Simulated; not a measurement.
AsP:

```
As P
1.0
     1.84263    1.06384    3.32627
    -1.84263    1.06384    3.32627
     0.00000   -2.12769    3.32627
As P
1 1
Cartesian
  0.0000 0.0000 7.7089
  0.0000 0.0000 2.2700
```

The cell comes from a database or a generator and needn't be the stable form of this composition.

| Quantity | Value |
| --- | --- |
| Program | unnamed code |
| Task | relaxation of cell and atoms |
| Functional | LDA |
| Potentials or basis | built-in PAW |
| Cutoff | 420 eV (not typed: the program's choice for these potentials) |
| k mesh | 9 × 9 × 9 |
| Occupations | fermi-dirac, width 0.05 eV |
| Spin | no spin polarisation |

At the start: volume 19.56 Å³/atom.

**Question.** Where does the relaxation end?

**Answer.** It ends after 6 steps and the volume is 17.92 Å³/atom (-8.4 %); space group R3m (No. 160, to 0.05 Å).

Step by step:
| step | energy change (eV) | largest force (eV/Å) | volume (Å³) |
| --- | --- | --- | --- |
| 1 | 0.0000 | 0.1150 | 39.12 |
| 2 | -0.0432 | 0.1604 | 35.27 |
| 3 | -0.0507 | 0.0147 | 35.93 |
| 4 | -0.0509 | 0.0088 | 35.84 |
| 5 | -0.0509 | 0.0032 | 35.84 |
| 6 | -0.0502 | 0.0033 | 35.84 |

Final structure:
```
CELL_PARAMETERS angstrom
1.80614 1.04278 3.17123
-1.80614 1.04278 3.17123
0.00000 -2.08555 3.17123
ATOMIC_POSITIONS crystal
As 0.76941 0.76941 0.76941
P 0.23059 0.23059 0.23059
```

Caveat: the plane-wave basis is chosen anew once the cell has moved, so the energies of steps on either side of that aren't comparable; the PAW data sets come from PBE, with cores solved anew for the run's functional, which leaves a small shift of forces and pressure.

Timing: the LDA cell relaxation behind this (2 atoms in its input) took 22 s (wall time) on 2 threads of AMD EPYC 7R43 (Zen 3), with a peak memory of 0.41 GiB. Launch command: `dft run input.yaml --threads 2 --pin off --max-ram 5632MiB --backend cpu --events-out ev --progress --plain --runs-dir out`. The host was shared with other jobs. The program was a development build.
